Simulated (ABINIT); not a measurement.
Crystal: TaRu.

```xyz
2
Lattice="3.0530 0.0000 0.0000 0.0000 3.0530 0.0000 0.0000 0.0000 3.3890" Properties=species:S:1:pos:R:3 pbc="T T T"
Ta    1.5265    1.5265    1.6945
Ru    0.0000    0.0000    0.0000
```

- Program: ABINIT 10.8.3 (patched build)
- Task: relaxation of cell and atoms
- Functional: PBE
- Dispersion: D3(BJ)
- Potentials or basis: JTH PAW PBE v2.0
- Cutoff: 517 eV
- k mesh: 7 × 7 × 6
- Occupations: fermi-dirac, width 0.05 eV
- Spin: no spin polarisation

At the start: pressure -4.1 GPa; volume 15.79 Å³/atom.

**Question.** Where does the relaxation end?

**Answer.** Over 5 steps the energy falls by 4.3 meV/atom and the volume is 15.53 Å³/atom (-1.6 %); space group P4/mmm (No. 123, to 0.05 Å).

The path:
| step | energy change (eV) | largest force (eV/Å) | pressure (GPa) | volume (Å³) |
| --- | --- | --- | --- | --- |
| 1 | 0.0000 | 0.0000 | -4.13 | 31.59 |
| 2 | -0.0051 | 0.0000 | -1.92 | 31.31 |
| 3 | -0.0078 | 0.0000 | 0.20 | 31.06 |
| 4 | -0.0080 | 0.0000 | 0.25 | 31.05 |
| 5 | -0.0086 | 0.0000 | 0.07 | 31.07 |

Final structure:
```
CELL_PARAMETERS angstrom
3.04664 0.00000 0.00000
0.00000 3.04664 0.00000
0.00000 0.00000 3.34716
ATOMIC_POSITIONS crystal
Ta 0.50000 0.50000 0.50000
Ru 0.00000 0.00000 0.00000
```

Caveat: the log and the count of SCF iterations are those of the last ABINIT call alone; pairwise dispersion overbinds metals, which lowers pressure and volume.

Run time: the PBE+D3(BJ) cell relaxation behind this (2 atoms in its input) took 2.2 min on one thread of Arm Neoverse V1. The host was shared, so the time is rough.
